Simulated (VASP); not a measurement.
Write the native input for VASP 6.6.1 that does the following.

| Property | Result |
| --- | --- |
| Task | relaxation of cell and atoms |
| Functional | PBE |
| Potentials or basis | VASP PAW PBE potentials, release 64 (W_sv, O) |
| Cutoff | 600 eV |
| k mesh | 8 × 8 × 8 |
| Occupations | gaussian, width 0.03 eV |
| Spin | no spin polarisation |
| Further INCAR settings | ALGO = Normal; EDIFF = 1e-06; IBRION = 2; EDIFFG = -0.01; NSW = 90; ISIF = 3 |

The structure of WO3 lies in POSCAR:

```
WO3
1.0
    3.8062047500      0.0000000000      0.0000000000
    0.0000000000      3.8062047500      0.0000000000
    0.0000000000      0.0000000000      3.8062047500
W O
1 3
Direct
    0.0000000000      0.0000000000      0.0000000000
    0.0000000000      0.0000000000      0.5000000000
    0.0000000000      0.5000000000      0.0000000000
    0.5000000000      0.0000000000      0.0000000000
```

The cell comes from a database or a generator and needn't be the stable form of this composition.

The input as run:

INCAR

```
PREC = Accurate
ENCUT = 600
EDIFF = 1E-6
ISMEAR = 0
SIGMA = 0.03
LREAL = F
LASPH = T
NELM = 80
ALGO = Normal
ISIF = 3
LWAVE = F
LCHARG = F
GGA = PE
IBRION = 2
NSW = 90
EDIFFG = -0.01
```

KPOINTS

```
regular mesh
0
Gamma
  8 8 8
```

Potentials or basis: VASP PAW PBE potentials, release 64 (W_sv, O).

Command:

```console
$ cat potpaw_PBE.64/W_sv/POTCAR potpaw_PBE.64/O/POTCAR > POTCAR
$ mpirun -np 1 vasp_std > vasp.out
```

Results of the run:

```
Relaxed volume                         : 14.09 Å³/atom
Relaxed cell                           : a = 3.834 Å, b = 3.834 Å, c = 3.834 Å, α = 90.00°, β = 90.00°, γ = 90.00°
Space group after relaxing (to 0.05 Å) : Pm-3m (No. 221)
Energy gained by relaxing              : 4.7 meV/atom
Ionic steps                            : 3
Pressure after relaxing                : -0.1 GPa
Band gap on the k mesh                 : 0.60 eV, indirect (least direct gap 1.65 eV)
```

Caveat: spin-orbit coupling is left out, which moves the levels of the heavy elements.

Wall time 46 s on 1 thread of Intel(R) Xeon(R) Platinum 8488C (Sapphire Rapids), with other jobs on the host, peak memory 0.2 GiB.
